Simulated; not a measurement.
# Sn (Fd-3m): a series of runs

Runs on Sn. Level: PBE. Tasks: single point, equation of state.

Everything below comes from runs of the program. Logs are shortened: lines on timing, memory, paths and dates and some standing lists are left out, and cuts for length are marked.

## Step 1: The structure

Symmetry: Fd-3m, No. 227, cubic system. The conventional cell has a = 6.467 Å, b = 6.467 Å, c = 6.467 Å, α = 90.00°, β = 90.00°, γ = 90.00°. Around Sn (site symmetry -43m) lie 4 Sn at 2.80 Å.

This isn't the form of Sn at room conditions, which is tetragonal (white tin).

## Step 2: Single point, PBE, 31.77 Å³/atom (volume scaled by 0.94)

input.yaml

```yaml
crystal:
  lattice:
    - [0.0, 3.1673376916, 3.1673376916]
    - [3.1673376916, 0.0, 3.1673376916]
    - [3.1673376916, 3.1673376916, 0.0]
  atoms:
    - { symbol: Sn, position: [0.75, 0.75, 0.75] }
    - { symbol: Sn, position: [0.5, 0.5, 0.5] }
hamiltonian:
  xc: pbe
  pseudopotentials: { kind: nc }
kpoints:
  mp_grid: { grid: [7, 7, 7] }
scf:
  occupations: { method: fermi_dirac, width: 0.05 }
output:
  forces: true
  stress: true
  eigenvalues: true
```

Potentials or basis: NC.

The run is started by

```bash
$ dft run input.yaml --threads 2 --pin off --max-ram 5632MiB --backend cpu --events-out ev --progress --plain --runs-dir out
```

Standard output:

```text
Warning: RAYON_NUM_THREADS=2 ignored (pool sized by the plan → 2); use --threads N
Engine: dft, aarch64-unknown-linux-gnu
Pseudopotentials: kind: nc
Pseudopotential: Sn, nc, valence charge 14, recommended cutoff 979.609905 eV (normal), Sn.nc.paw
Functional definition: PBE
  parameter kappa = 0.804
  parameter beta = 0.06672455060314922
  exchange = pbe_x(kappa = kappa, mu = beta*pi^2/3)
  correlation = pbe_c(beta = beta)
Crystal: 2 atoms, lattice volume = 63.550 Å³
Basis set: ecut = 979.609905 eV, 4477 PW (Γ), exchange–correlation on 96×96×96 points (8 copies of the dense FFT grid, shifted against one another)
Bands: 18, of which v1, the nominal top of the filled ones, is band 14 counted from 1 (13 counted from 0)
Symmetry: 48 space group operations
Space group: Fd-3m (ITA 227), of the structure as read, at distance tolerance 4.0e-5 Å
k-points: 20 of 343
Non-local potential: Sn, projectors of the file, l = 0: 3, l = 1: 3, l = 2: 2, l = 3: 2
Initial density: superposition of atomic densities (chi_scale 0.1, normalization cell)
Initial wavefunctions: pseudopotential atomic-orbital guess
Functional: x = pbe(κ = 0.804, μ = 0.2195149727645171), c = pbe(β = 0.06672455060314922)
SCF iter   1: F=—  HF=-4415.753743 eV  |F-HF|=—  |Δ(HF+E_count)|=         —  Δρ=2.50e-2  dr2=3.85e-1  ethr=3.10e-3  ⟨swp⟩=9.7  Hψ=2619  notcnv=0
preconditioner: auto → Kerker (q_TF=auto, 2.380 Å⁻¹)  [metal: Δε(μ)=0.140 eV  Ē_g=20.376 eV  σ=0.050 eV  W_gap=0.45  n_scr=14 (ndim 8)  ℏωp=24.6 eV  f_vac=0.000  D(μ)=0.14/eV (n_scr^D=0)]
SCF iter   2: F=—  HF=-4415.717849 eV  |F-HF|=—  |Δ(HF+E_count)|=   3.59e-2  Δρ=1.64e-2  dr2=1.89e-1  ethr=1.38e-3  ⟨swp⟩=2.1  Hψ=661  notcnv=0
preconditioner: auto → none  [insulator: Δε(μ)=0.217 eV  Ē_g=20.456 eV  σ=0.050 eV  W_gap=0.51  n_scr=14 (ndim 8)  ℏωp=24.6 eV  f_vac=0.000  D(μ)=0.15/eV (n_scr^D=0)  ε∞_Penn≈2.5]
SCF iter   3: F=—  HF=-4415.693358 eV  |F-HF|=—  |Δ(HF+E_count)|=   2.45e-2  Δρ=2.51e-3  dr2=3.10e-3  ethr=6.74e-4  ⟨swp⟩=4.7  Hψ=699  notcnv=0
SCF iter   4: F=—  HF=-4415.694612 eV  |F-HF|=—  |Δ(HF+E_count)|=   1.25e-3  Δρ=9.39e-4  dr2=5.12e-4  ethr=1.11e-5  ⟨swp⟩=4.5  Hψ=1118  notcnv=0
SCF iter   5: F=—  HF=-4415.694897 eV  |F-HF|=—  |Δ(HF+E_count)|=   2.85e-4  Δρ=1.47e-4  dr2=2.00e-5  ethr=1.83e-6  ⟨swp⟩=3.0  Hψ=831  notcnv=0
SCF iter   6: F=—  HF=-4415.694873 eV  |F-HF|=—  |Δ(HF+E_count)|=   2.47e-5  Δρ=3.32e-5  dr2=7.11e-7  ethr=7.15e-8  ⟨swp⟩=3.5  Hψ=639  notcnv=0
SCF iter   7: F=-4415.694874 eV  HF=-4415.694874 eV  |F-HF|=9.98e-9  |Δ(HF+E_count)|=   1.13e-6  Δρ=2.91e-6  dr2=3.88e-9  ethr=3.57e-10  ⟨swp⟩=13.9  Hψ=2743  notcnv=0
SCF 1 converged in 7 iterations: F = -4415.694874 eV  dr2 = 3.88e-9
SCF converged after 7 iterations
Free energy (F): -4415.694874 eV
Harris-Foulkes:  -4415.694874 eV  (|F-HF|=9.98e-9)
Internal energy: -4415.693446 eV  (E = F + TS)
E sigma→0 (E₀):  -4415.694160 eV
Entropy (-TS):   -0.001428 eV (-0.714 meV/atom)
Fermi energy:    9.025535 eV
--- Per-component energies (eV) ---
  E_band       = -220.772478
  E_kinetic    = 2714.925312
  E_local      = -2327.894275  (includes V_loc(G=0)·N_el)
  E_nonlocal   = -2279.973808
  E_hartree    = 1193.720147
  E_xc         = -1316.454473
  E_vxc        = -715.271413  (∫ρ·V_xc dr)
  E_ewald      = -2400.016350
  E_smearing   = -0.001428  (= −TS)
  E_closure    = -0.000000  (closes the sum)
  Σ components = -4415.694874   (vs F -4415.694874, Δ=0.00e0)
--- Forces (eV/Å), atoms counted from 1 ---
  atom   1  Sn    -0.00000000     0.00000000    -0.00000000
  atom   2  Sn    -0.00000000    -0.00000000    -0.00000000
  max |Σ_I F_I| component: 1.11e-16 eV/Å
--- Stress (GPa, compression-positive) ---
        7.658343       0.000000       0.000000
       -0.000000       7.658343       0.000000
        0.000000      -0.000000       7.658343
  P = ⅓ Tr σ = 7.6583 GPa (76.583 kbar)
--- Band table (eV; the first three rows and the last of 20) ---
  k-point 0: bands = ["-12.8959", "-12.8959", "-12.8959", "-12.8267", "-12.8267", "-12.4517", "-12.4517", "-12.4517", "-12.4341", "-12.4341", "-2.1586", "8.8379", "9.0448", "9.0448", "9.0448", "11.1189", "11.1189", "11.1189"]
  k-point 1: bands = ["-12.9122", "-12.9122", "-12.8903", "-12.8033", "-12.8033", "-12.4798", "-12.4798", "-12.4591", "-12.4101", "-12.4101", "-1.9464", "6.5905", "8.6510", "8.6510", "9.7561", "11.6131", "11.6131", "12.2003"]
  k-point 2: bands = ["-12.9308", "-12.9308", "-12.8774", "-12.7708", "-12.7708", "-12.5069", "-12.5069", "-12.4763", "-12.3903", "-12.3903", "-1.3403", "4.3125", "8.0871", "8.0871", "9.3875", "12.1641", "12.1641", "14.3009"]
  k-point 19: bands = ["-12.9845", "-12.9690", "-12.7693", "-12.6866", "-12.6627", "-12.6225", "-12.6158", "-12.5510", "-12.3449", "-12.3298", "0.7785", "1.7279", "5.2864", "6.1751", "11.2248", "13.0849", "13.6034", "13.6527"]
```

It took 2.3 s on 2 threads of Arm Neoverse V2, shared host; peak memory 0.38 GiB.

Results:

```
Free energy            : -4415.6949 eV
Pressure               : 7.7 GPa
Band gap on the k mesh : none (metal or under the smearing width)
```

## Step 3: Single point, PBE, 32.45 Å³/atom (volume scaled by 0.96)

input.yaml, as its differences from that of step 2:

```diff
@@ -2,5 +2,5 @@
   lattice:
-    - [0.0, 3.1673376916, 3.1673376916]
-    - [3.1673376916, 0.0, 3.1673376916]
-    - [3.1673376916, 3.1673376916, 0.0]
+    - [0.0, 3.1896436215, 3.1896436215]
+    - [3.1896436215, 0.0, 3.1896436215]
+    - [3.1896436215, 3.1896436215, 0.0]
   atoms:
```

Potentials or basis: NC.

The run is started by

```bash
$ dft run input.yaml --threads 2 --pin off --max-ram 5632MiB --backend cpu --events-out ev --progress --plain --runs-dir out
```

Wall time 2.3 s (2 threads of Arm Neoverse V2, shared host); peak memory 0.38 GiB.

Results (log left out):

```
Free energy            : -4415.7534 eV
Pressure               : 6.2 GPa
Band gap on the k mesh : none (metal or under the smearing width)
```

## Step 4: Single point, PBE, 33.13 Å³/atom (volume scaled by 0.98)

input.yaml, as its differences from that of step 3:

```diff
@@ -2,5 +2,5 @@
   lattice:
-    - [0.0, 3.1896436215, 3.1896436215]
-    - [3.1896436215, 0.0, 3.1896436215]
-    - [3.1896436215, 3.1896436215, 0.0]
+    - [0.0, 3.2116418589, 3.2116418589]
+    - [3.2116418589, 0.0, 3.2116418589]
+    - [3.2116418589, 3.2116418589, 0.0]
   atoms:
```

The run is started by

```bash
$ dft run input.yaml --threads 2 --pin off --max-ram 5632MiB --backend cpu --events-out ev --progress --plain --runs-dir out
```

Wall time 2.3 s (2 threads of Arm Neoverse V2, shared host); peak memory 0.38 GiB.

It converged, with:

```
Free energy            : -4415.8007 eV
Pressure               : 5.0 GPa
Band gap on the k mesh : none (metal or under the smearing width)
```

## Step 5: Single point, PBE, 33.80 Å³/atom

input.yaml, as its differences from that of step 4:

```diff
@@ -2,5 +2,5 @@
   lattice:
-    - [0.0, 3.2116418589, 3.2116418589]
-    - [3.2116418589, 0.0, 3.2116418589]
-    - [3.2116418589, 3.2116418589, 0.0]
+    - [0.0, 3.2333428, 3.2333428]
+    - [3.2333428, 0.0, 3.2333428]
+    - [3.2333428, 3.2333428, 0.0]
   atoms:
```

The run is started by

```bash
$ dft run input.yaml --threads 2 --pin off --max-ram 5632MiB --backend cpu --events-out ev --progress --plain --runs-dir out
```

It took 2.7 s on 2 threads of Arm Neoverse V2, shared host; peak memory 0.38 GiB.

It converged, with:

* Free energy: -4415.8379 eV
* Pressure: 3.8 GPa
* Band gap on the k mesh: none (metal or under the smearing width)

## Step 6: Single point, PBE, 34.48 Å³/atom (volume scaled by 1.02)

input.yaml, as its differences from that of step 5:

```diff
@@ -2,5 +2,5 @@
   lattice:
-    - [0.0, 3.2333428, 3.2333428]
-    - [3.2333428, 0.0, 3.2333428]
-    - [3.2333428, 3.2333428, 0.0]
+    - [0.0, 3.2547562903, 3.2547562903]
+    - [3.2547562903, 0.0, 3.2547562903]
+    - [3.2547562903, 3.2547562903, 0.0]
   atoms:
@@ -19 +19,5 @@
   eigenvalues: true
+  write_density: true
+  write_potential: true
+  elf: true
+  volumetric_format: npy
```

Potentials or basis: NC.

The run is started by

```bash
$ dft run input.yaml --threads 2 --pin off --max-ram 5632MiB --backend cpu --events-out ev --progress --plain --runs-dir out
```

It took 3.2 s on 2 threads of Arm Neoverse V2, shared host; peak memory 0.41 GiB.

Results (log left out):

| Quantity | Value |
| --- | --- |
| Free energy | -4415.8660 eV |
| Pressure | 2.8 GPa |
| Band gap on the k mesh | none (metal or under the smearing width) |

## Step 7: Single point, PBE, 35.16 Å³/atom (volume scaled by 1.04)

input.yaml

```yaml
crystal:
  lattice:
    - [0.0, 3.2758916636, 3.2758916636]
    - [3.2758916636, 0.0, 3.2758916636]
    - [3.2758916636, 3.2758916636, 0.0]
  atoms:
    - { symbol: Sn, position: [0.75, 0.75, 0.75] }
    - { symbol: Sn, position: [0.5, 0.5, 0.5] }
hamiltonian:
  xc: pbe
  pseudopotentials: { kind: nc }
kpoints:
  mp_grid: { grid: [7, 7, 7] }
scf:
  occupations: { method: fermi_dirac, width: 0.05 }
output:
  forces: true
  stress: true
  eigenvalues: true
```

The run is started by

```bash
$ dft run input.yaml --threads 2 --pin off --max-ram 5632MiB --backend cpu --events-out ev --progress --plain --runs-dir out
```

Run time: 2.7 s. Hardware: 2 threads of Arm Neoverse V2, shared host; peak memory 0.39 GiB.

The run converged. Its results:

| Property | Result |
| --- | --- |
| Free energy | -4415.8860 eV |
| Pressure | 1.9 GPa |
| Band gap on the k mesh | none (metal or under the smearing width) |

## Step 8: Single point, PBE, 35.83 Å³/atom (volume scaled by 1.06)

input.yaml, as its differences from that of step 7:

```diff
@@ -2,5 +2,5 @@
   lattice:
-    - [0.0, 3.2758916636, 3.2758916636]
-    - [3.2758916636, 0.0, 3.2758916636]
-    - [3.2758916636, 3.2758916636, 0.0]
+    - [0.0, 3.2967577782, 3.2967577782]
+    - [3.2967577782, 0.0, 3.2967577782]
+    - [3.2967577782, 3.2967577782, 0.0]
   atoms:
```

The run is started by

```bash
$ dft run input.yaml --threads 2 --pin off --max-ram 5632MiB --backend cpu --events-out ev --progress --plain --runs-dir out
```

Run time: 2.2 s. Hardware: 2 threads of Arm Neoverse V2, shared host; peak memory 0.38 GiB.

It converged, with:

```
Free energy            : -4415.8987 eV
Pressure               : 1.1 GPa
Band gap on the k mesh : none (metal or under the smearing width)
```

## Step 9: Equation of state, PBE

Potentials or basis: NC.

This step only gathers the single runs of the series.

What came out:

| Item | Value |
| --- | --- |
| Equilibrium volume | 36.88 Å³/atom (rough: see the caveat) |
| Bulk modulus | 36 GPa (rough) |

Energy against volume, from the lowest point:
| volume (Å³/atom) | energy (meV/atom) |
| --- | --- |
| 31.775 | 101.93 |
| 32.451 | 72.64 |
| 33.127 | 49.00 |
| 33.803 | 30.41 |
| 34.479 | 16.35 |
| 35.155 | 6.36 |
| 35.831 | 0.00 |

Caveat: the minimum lies near or beyond the end of the volumes run.
